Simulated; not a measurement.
From input file to script: CaHBr, space group P4/nmm.

```yaml
crystal:
  lattice:
    a: 3.858
    b: 3.858
    c: 7.911
    alpha: 90.0
    beta: 90.0
    gamma: 90.0
  space_group: 129
  setting:
    hermann_mauguin: P4/nmm
    origin_choice: 1
  atoms:
    - { symbol: Ca, position: [0.0, 0.5, 0.14] }
    - { symbol: H, position: [0.0, 0.0, 0.0] }
    - { symbol: Br, position: [0.0, 0.5, 0.67] }
kpoints:
  mp_grid:
    grid: [5, 5, 2]
hamiltonian:
  xc: pbe
  pseudopotentials:
    kind: paw
scf:
  occupations:
    method: fixed
elastic:
  mode: relaxed_ion
  amplitude: 0.01
```

`elastic_cahbr.py`:
```python
import dft as az
import numpy as np

cell = (
    az.Lattice.from_parameters(3.858, 3.858, 7.911, alpha=90, beta=90, gamma=90)
    .space_group(129, hermann_mauguin="P4/nmm", origin_choice=1)
    .atom("Ca", (0.0, 0.5, 0.14))
    .atom("H", (0.0, 0.0, 0.0))
    .atom("Br", (0.0, 0.5, 0.67))
)

model = (
    cell.calculation()
    .functional(az.Functional.PBE)
    .pseudopotentials("paw")
    .kpoints(5, 5, 2)
    .occupations("fixed")
)
res = model.elastic("relaxed_ion", amplitude=0.01).run(threads=1, backend="cpu")
elastic = res.elastic

print("C_ij (GPa), Voigt order xx yy zz yz xz xy")
for row in elastic.c_gpa:
    print(" ".join(f"{value:8.1f}" for value in row))
m = elastic.moduli
print(f"K = {m.k_hill_gpa:.1f}, G = {m.g_hill_gpa:.1f}, E = {m.youngs_gpa:.1f} GPa, Poisson ratio {m.poisson:.3f}, K/G = {m.k_hill_gpa / m.g_hill_gpa:.2f}")
print("smallest eigenvalue of C:", round(elastic.stability.min_eigenvalue_gpa, 1), "GPa; stable:", elastic.stability.stable)
```

```console
$ python elastic_cahbr.py
DeckWarning: basis.ecutwfc = 420 eV, auto-derived from the records' recommended cutoffs: set by Ca (normal level)
RunWarning: iter 1: σ=0 fill of 18 bands saw a band overlap (occupied 6.8361 eV > unoccupied 5.9653 eV) — on an unconverged iterate often a transient of an unconverged empty band; one that stands at the close is told there (band_overlap_at_count); if the run fails to converge, the spectrum is likely genuinely metallic [...]
C_ij (GPa), Voigt order xx yy zz yz xz xy
    84.8     16.2     18.5     -0.0     -0.0     -0.0
    16.2     84.8     18.5     -0.0     -0.0     -0.0
    19.1     19.1     18.8     -0.0     -0.0     -0.0
     0.0     -0.0     -0.0     17.8     -0.0     -0.0
    -0.0      0.0     -0.0     -0.0     17.8     -0.0
     0.0      0.0      0.0     -0.0     -0.0     25.8
K = 25.8, G = 17.9, E = 43.5 GPa, Poisson ratio 0.219, K/G = 1.45
smallest eigenvalue of C: 10.9 GPa; stable: True
```
(Warnings from the package without file and line, shortened.)

Reading the output:
- A positive definite tensor excludes instabilities under uniform strain alone; phonons elsewhere in the zone can still be imaginary.
- The cell stands under an uneven stress, so these stress-strain coefficients aren't symmetric, and eigenvalues smaller than that stress decide nothing.
- The starting cell is as deposited in a crystallographic database; the results hold for this polymorph, which needn't be the stable one.
- The constants belong to the cell that was strained; where it wasn't relaxed first it may be under stress.
- The whole script took 3.8 min on 1 thread of Arm Neoverse V2, on a shared host, peak memory 0.45 GiB.

(Lines on the test bed's own set-up are left out of the output.)
